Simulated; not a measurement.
Input and command of a calculation (plane waves; scalar-relativistic PAW potentials unless the input names others):

```yaml
crystal:
  lattice:
    - [0.0, 2.1269229054, 2.1269229054]
    - [2.1269229054, 0.0, 2.1269229054]
    - [2.1269229054, 2.1269229054, 0.0]
  atoms:
    - { symbol: Mg, position: [0.0293851742, -0.0293851742, 0.0293851742] }
    - { symbol: O, position: [0.5, 0.5, 0.5] }
basis:
  ecutwfc: 420
kpoints:
  mp_grid: { grid: [10, 10, 10] }
hamiltonian:
  xc: pbe
  hubbard: { sites: [{ species: O, l: f, u_eff: 4.0 }] }
scf:
  occupations: { method: gaussian, width: 0.05 }
  max_iter: 80
output:
  forces: true
  eigenvalues: true
  stress: true
```

```bash
dft run input.yaml --threads 1 --pin off --max-ram 2560MiB --backend cpu --events-out ev --progress --plain --runs-dir out
```

Q: Will this input run?

A: The program refuses it, because of a U on a shell that isn't there (hamiltonian.hubbard: not typed → {"sites": [{"species": "O", "l": "f", "u_eff": 4.0}]}). Without that key it is accepted.

Abridged log:
```
Error: inconsistent input (hamiltonian.hubbard.sites[].l, hamiltonian.hubbard.sites[].shell): the file of O doesn't list 4f, and it can't be added: PBE doesn't bind the shell 4f of the free atom, whose level lies at +1.15 eV. Type an atom or ion with it (hamiltonian.pseudopotentials.projection_atoms), take another file or name another shell
```